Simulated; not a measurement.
**One structure type (R-3m), one member withheld**

Method: DFT, PBE, all-electron LAPW, scalar-relativistic.

All cells have space group R-3m and are held fixed (conventional cell and sites). Prototypes and MP cells are computed structures that needn't be known or stable phases of these compounds. Gaps are the smallest over the k mesh and a high-symmetry path; Bader charges come from PAW runs of the same cells. Semilocal functionals give too small gaps and can close them; gaps under 0.4 eV may also close off the mesh. Rows with a moment start ferromagnetic; other orders may lie lower, and can open a gap.

MgCl2: a = 3.60 Å, b = 3.60 Å, c = 17.59 Å, α = 90.00°, β = 90.00°, γ = 120.00°; Mg 3a (0.000 0.000 0.000), Cl 6c (0.333 0.667 0.917); 9×9×9 mesh, smearing 0.02 eV, COD 9009129, reported, may be off
NiCl2: a = 3.48 Å, b = 3.48 Å, c = 17.40 Å, α = 90.00°, β = 90.00°, γ = 120.00°; Ni 3a (0.000 0.000 0.000), Cl 6c (0.000 0.000 0.255); 12×12×12 mesh, smearing 0.08 eV, COD 2310380, reported
CoCl2: a = 3.54 Å, b = 3.54 Å, c = 17.43 Å, α = 90.00°, β = 90.00°, γ = 120.00°; Co 3a (0.000 0.000 0.000), Cl 6c (0.000 0.000 0.250); 11×11×11 mesh, smearing 0.08 eV, COD 9009126, reported, may be off
CdCl2: a = 3.85 Å, b = 3.85 Å, c = 17.46 Å, α = 90.00°, β = 90.00°, γ = 120.00°; Cd 3a (0.000 0.000 0.000), Cl 6c (0.000 0.000 0.750); 9×9×9 mesh, smearing 0.01 eV, COD 1011332, reported, may be off
FeCl2: a = 3.58 Å, b = 3.58 Å, c = 17.54 Å, α = 90.00°, β = 90.00°, γ = 120.00°; Fe 3a (0.000 0.000 0.000), Cl 6c (0.333 0.667 0.917); 11×11×11 mesh, smearing 0.05 eV, COD 9009128, reported, may be off
MnCl2: a = 3.69 Å, b = 3.69 Å, c = 17.47 Å, α = 90.00°, β = 90.00°, γ = 120.00°; Mn 3a (0.000 0.000 0.000), Cl 6c (0.000 0.000 0.250); 11×11×11 mesh, smearing 0.05 eV, COD 9009130, reported, may be off

```csv
compound,P (GPa),gap (eV),cell moment (μB),Bader charges (e)
MgCl2,0.2,5.39,unpolarised run,"Mg +1.70, Cl -0.85"
NiCl2,-0.9,1.12,2.0,"Ni +0.98, Cl -0.49"
CdCl2,1.4,3.41,unpolarised run,"Cd +1.13, Cl -0.57"
FeCl2,-2.7,none,4.0,"Fe +1.23, Cl -0.61"
MnCl2,-0.6,1.71,5.0,"Mn +1.34, Cl -0.67"
```

Predict the row of CoCl2 (spin-polarised from parallel starts).

P (GPa): -3.1, gap (eV): 0.40, cell moment (μB): 3.0, Bader charges (e): Co +1.11, Cl -0.55.

Run times: 12 timed runs behind this (inputs of 3 atoms) needed 23 s to 3.2 min of wall time each (median 49 s), on one thread (processor not recorded). The program was a development build.
